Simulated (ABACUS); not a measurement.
## BaSi2 under changes of volume

One of the cells (25.764 Å³/atom); the others are scaled copies at fixed shape and fractional positions:

```
CELL_PARAMETERS angstrom
4.06203 0.00000 0.00000
-2.03101 3.51782 0.00000
0.00000 0.00000 5.40911
ATOMIC_POSITIONS crystal
Ba 0.00000 0.00000 0.00000
Si 0.33333 0.66667 0.43576
Si 0.66667 0.33333 0.56424
```

The cell is a database's computed one.

| Quantity | Value |
| --- | --- |
| Program | ABACUS 3.10.1 |
| Functional | PBE |
| Potentials or basis | PseudoDojo NC SR 0.4.1 PBE standard |
| Cutoff | 776 eV |
| Density cutoff | 3102 eV |
| Basis | plane waves |
| k mesh | 8 × 8 × 5 |
| Occupations | fermi-dirac, width 0.05 eV |
| Spin | no spin polarisation |

```tsv
volume (Å³/atom)	energy over the lowest point (meV/atom)	pressure (GPa)	largest force (eV/Å)
24.219	?	?	?
24.734	7.04	2.3	0.026
25.249	1.61	1.1	0.045
25.764	0.00	-0.1	0.063
26.280	1.83	-1.0	0.078
26.795	6.66	-1.9	0.084
27.310	13.97	-2.6	0.085
```

Problem. What does the run at 24.219 Å³/atom give?

Solution. Energy over the lowest point 16.71 meV/atom; pressure 3.7 GPa; largest force 0.006 eV/Å.

Worked out: A Birch-Murnaghan fit of order 3 (a polynomial in V^(-2/3)) to the other rows has its minimum at 25.73 Å³/atom with B0 = V·E''(V) = 53 GPa and B' = 5.9 at fixed shape and positions, which overstates the stiffness. It gives 16.98 meV/atom at 24.219 Å³/atom, against the run's 16.71, and -dE/dV = 3.8 GPa, against 3.7.

Energies are extrapolated to zero smearing.

Caveats: this release of the barium file is off.

Time and hardware: 7 timed runs behind this (PBE equation of state; inputs of 3 atoms) took 6.4 to 7.5 s of wall time each (median 6.6 s), on 4 MPI ranks of Intel Xeon Platinum 8488C (Sapphire Rapids). Launch command: `OMP_NUM_THREADS=1 mpirun -np 4 abacus > log`. The hosts were shared, so the times are rough.
